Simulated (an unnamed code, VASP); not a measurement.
This is a calculation of Rh for VASP 6.6.1.

Contents of POSCAR:

```
Rh
1.0
    0.0000000000      1.9228245745      1.9228245745
    1.9228245745      0.0000000000      1.9228245745
    1.9228245745      1.9228245745      0.0000000000
Rh
1
Direct
    0.0000000000      0.0000000000      0.0000000000
```

The input INCAR.step1:

```
ALGO = Normal ; EDIFF = 1E-4
ENCUT = 520 ; GGA = PE
ISMEAR = -1 ; LASPH = T
LCHARG = F ; LREAL = F
LWAVE = T ; NBANDS = 14
NELM = 80 ; PREC = Accurate
SIGMA = 0.05
```

File INCAR.step2:

```
ALGO = Normal ; EDIFF = 1E-6
ENCUT = 520 ; ISIF = 2
ISMEAR = -1 ; ISTART = 1
LASPH = T ; LCHARG = F
LMIXTAU = T ; LREAL = F
LWAVE = F ; METAGGA = R2SCAN
NBANDS = 14 ; NELM = 80
PREC = Accurate ; SIGMA = 0.05
```

The input KPOINTS:

```
k-points
0
Gamma
  12 12 12
```

Potentials or basis: VASP PAW PBE potentials, release 64 (Rh_pv).

Launch:

```bash
$ cat potpaw_PBE.64/Rh_pv/POTCAR > POTCAR
$ cp INCAR.step1 INCAR
$ mpirun -np 1 vasp_std > vasp.out
$ cp INCAR.step2 INCAR
$ mpirun -np 1 vasp_std > vasp.out
```

Q: Set up the same calculation for the unnamed code. Potentials there: unnamed-code PAW.

A: As run (the cutoff follows the program's own potentials):

File input.yaml:

```yaml
crystal:
  lattice:
    - [0.0, 1.9228245745, 1.9228245745]
    - [1.9228245745, 0.0, 1.9228245745]
    - [1.9228245745, 1.9228245745, 0.0]
  atoms:
    - { symbol: Rh, position: [0.0, 0.0, 0.0] }
hamiltonian:
  xc: r2scan
  pseudopotentials: { kind: paw }
kpoints:
  mp_grid: { grid: [12, 12, 12] }
scf:
  occupations: { method: fermi_dirac, width: 0.05 }
output:
  forces: true
  stress: true
  eigenvalues: true
```

Potentials or basis: unnamed-code PAW.

The run is started by

```sh
$ dft run input.yaml --threads 2 --pin off --max-ram 5632MiB --backend cpu --events-out ev --progress --plain --runs-dir out
```

Both were run:

|  | VASP | unnamed code | unnamed code less VASP |
| --- | --- | --- | --- |
| gap on the k mesh at the Fermi level (eV) | none | none | - |
| pressure (GPa) | -8.4 | -9.4 | -0.99 |

A gap of «none» marks a metal or a gap that the smearing closes. The two sets of potentials don't hold the same shells in valence.

Caveats: the PAW data sets were made with another functional, which shifts forces and pressure a little (VASP); the PAW data sets come from PBE, with cores solved anew for the run's functional, which leaves a small shift of forces and pressure (unnamed code).

Cost of the runs:

- unnamed code: 1.2 s of wall time on 2 threads of an AMD EPYC 7R43 (Zen 3), started by `dft run input.yaml --threads 2 --pin off --max-ram 5632MiB --backend cpu --events-out ev --progress --plain --runs-dir out`.

Each time is that of a single run on a shared host, so it is rough. A time includes anything else that the run computed. The unnamed code was a development build. These times show the scale of the cost.
